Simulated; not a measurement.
## AgBr: eigenvalues along the path

```
Ag Br
1.0
    -0.08658    2.84276    2.84276
     2.84276   -0.08658    2.84276
     2.84276    2.84276   -0.08658
Ag Br
1 1
Direct
  0.50000 0.50000 0.50000
  0.00000 0.00000 0.00000
```

Atoms are numbered in the order listed.

The cell is COD entry 9011682, as deposited and not checked against the literature; nothing was relaxed. The listed cell was then made from it by scaling, straining or moving an atom.

Computed with an electronic-structure code, DFT, PBE, all-electron LAPW, scalar-relativistic.

Numerical set-up: a Γ-centred 7×7×7 k mesh, Fermi–Dirac smearing of 0.03 eV, basis error target 0.5 meV/atom, no spin polarisation.

Path points, in fractions of the reciprocal vectors: Γ (0.000, 0.000, 0.000), T (0.500, 0.500, 0.500), H2 (0.258, 0.500, 0.742), H0 (-0.258, 0.258, 0.500), L (0.000, 0.000, 0.500), S0 (-0.379, 0.000, 0.379), S2 (0.000, 0.379, 0.621), F (0.000, 0.500, 0.500). Levels in eV from the valence-band top; bands 14 to 25, counted from the lowest band of the run. The gap is 0.65 eV, indirect from L (0, 0, 0.5) to Γ.

```
# k(1/Å) point b14 b15 b16 b17 b18 b19 b20 b21 b22 b23 b24 b25
0.000 Γ -15.00 -2.78 -2.78 -2.74 -2.74 -2.71 -1.96 -1.96 -1.75 0.65 9.73 9.73
0.194 - -14.95 -3.05 -3.05 -2.88 -2.75 -2.75 -2.09 -1.61 -1.61 1.25 9.20 9.58
0.389 - -14.84 -3.57 -3.50 -3.50 -2.66 -2.66 -2.26 -1.05 -1.05 2.34 7.86 8.61
0.583 - -14.70 -4.36 -3.87 -3.87 -2.56 -2.56 -2.20 -0.53 -0.53 3.24 6.91 7.53
0.777 - -14.57 -4.91 -4.10 -4.10 -2.47 -2.47 -2.10 -0.15 -0.15 3.60 6.56 6.77
0.972 T -14.52 -5.11 -4.18 -4.18 -2.43 -2.43 -2.05 -0.01 -0.01 3.62 6.50 6.50
1.119 - -14.52 -5.05 -4.16 -4.16 -2.45 -2.43 -2.06 -0.26 -0.11 3.92 5.55 6.69
1.266 - -14.51 -4.86 -4.10 -4.10 -2.47 -2.43 -2.09 -0.82 -0.39 4.60 4.73 7.20
1.412 - -14.51 -4.58 -4.02 -4.01 -2.50 -2.43 -2.13 -1.41 -0.81 4.15 5.39 7.83
1.559 - -14.50 -4.28 -3.95 -3.90 -2.47 -2.41 -2.18 -1.90 -1.25 3.83 6.20 7.92
1.706 H2 -14.50 -4.12 -3.89 -3.83 -2.36 -2.36 -2.25 -2.23 -1.50 3.74 6.97 7.67
1.867 - -14.51 -4.11 -3.98 -3.70 -2.47 -2.38 -2.22 -2.16 -1.44 3.45 7.07 7.69
2.029 - -14.52 -4.11 -4.04 -3.63 -2.62 -2.40 -2.20 -2.04 -1.25 3.00 6.84 8.13
2.190 - -14.52 -4.11 -4.04 -3.63 -2.62 -2.40 -2.20 -2.04 -1.25 3.00 6.84 8.13
2.351 - -14.51 -4.11 -3.98 -3.70 -2.47 -2.38 -2.22 -2.16 -1.44 3.45 7.07 7.69
2.512 H0 -14.50 -4.12 -3.89 -3.83 -2.36 -2.36 -2.25 -2.23 -1.50 3.74 6.97 7.67
2.669 - -14.52 -4.26 -3.86 -3.84 -2.45 -2.42 -2.22 -2.02 -1.35 3.84 6.77 7.81
2.825 - -14.54 -4.57 -3.95 -3.86 -2.51 -2.46 -2.18 -1.52 -0.92 4.17 5.89 7.87
2.982 - -14.56 -4.88 -4.04 -3.92 -2.51 -2.46 -2.16 -0.90 -0.47 4.76 4.97 7.68
3.138 - -14.57 -5.09 -4.10 -3.97 -2.50 -2.45 -2.14 -0.29 -0.16 4.17 5.59 7.24
3.295 L -14.58 -5.17 -4.12 -3.99 -2.49 -2.45 -2.13 -0.05 0.00 3.81 6.44 6.72
3.481 - -14.62 -4.98 -4.05 -3.92 -2.51 -2.48 -2.17 -0.17 -0.14 3.74 6.43 6.97
3.668 - -14.73 -4.45 -3.83 -3.71 -2.58 -2.54 -2.25 -0.53 -0.52 3.27 6.72 7.67
3.855 - -14.86 -3.69 -3.48 -3.38 -2.67 -2.63 -2.31 -1.06 -0.99 2.30 7.59 8.66
4.041 - -14.96 -3.05 -2.99 -2.96 -2.73 -2.70 -2.21 -1.62 -1.48 1.22 8.81 9.54
4.228 Γ -15.00 -2.78 -2.78 -2.74 -2.74 -2.71 -1.96 -1.96 -1.75 0.65 9.73 9.73
4.458 - -14.94 -3.22 -3.18 -2.92 -2.71 -2.68 -2.10 -1.83 -1.26 1.48 8.67 9.05
4.688 - -14.80 -4.08 -3.67 -3.24 -2.64 -2.58 -2.09 -1.75 -0.49 3.01 7.33 7.70
4.918 - -14.65 -4.63 -3.93 -3.57 -2.55 -2.50 -2.03 -1.81 -0.11 4.51 5.71 7.31
5.148 - -14.55 -4.63 -3.92 -3.85 -2.51 -2.47 -2.00 -1.99 -0.42 4.27 5.88 7.54
5.378 S0 -14.52 -4.11 -4.05 -3.62 -2.64 -2.40 -2.19 -2.02 -1.21 2.92 6.81 8.18
5.516 - -14.52 -4.25 -3.99 -3.71 -2.58 -2.41 -2.19 -1.97 -1.15 3.33 6.71 8.02
5.654 - -14.52 -4.34 -3.91 -3.81 -2.50 -2.43 -2.21 -1.89 -1.21 3.83 6.54 7.86
5.792 - -14.52 -4.34 -3.91 -3.81 -2.50 -2.43 -2.21 -1.89 -1.21 3.83 6.54 7.86
5.930 - -14.52 -4.25 -3.99 -3.71 -2.58 -2.41 -2.19 -1.97 -1.15 3.33 6.71 8.02
6.069 S2 -14.52 -4.11 -4.05 -3.62 -2.64 -2.40 -2.19 -2.02 -1.21 2.92 6.81 8.18
6.142 - -14.53 -4.10 -3.86 -3.47 -2.69 -2.39 -2.25 -2.05 -1.50 2.52 6.96 8.40
6.215 - -14.53 -4.13 -3.60 -3.29 -2.74 -2.37 -2.29 -2.10 -1.80 2.16 7.04 8.61
6.289 - -14.53 -4.16 -3.34 -3.09 -2.78 -2.37 -2.33 -2.17 -2.08 1.88 7.07 8.78
6.362 - -14.54 -4.17 -3.13 -2.87 -2.83 -2.37 -2.36 -2.34 -2.24 1.69 7.08 8.89
6.436 F -14.54 -4.18 -3.01 -2.88 -2.66 -2.60 -2.36 -2.35 -2.27 1.62 7.08 8.92
```

Cost: the run behind this (2 atoms in its input) took 13 s (wall time) on one thread of Intel Xeon Platinum 8375C (Ice Lake), with a peak memory of 0.37 GiB. Command: `dft run input.yaml --threads 1 --pin off --max-ram 3072MiB --backend cpu --events-out ev --progress --plain --runs-dir out`. The host was shared, so the time is rough. The program was a development build.
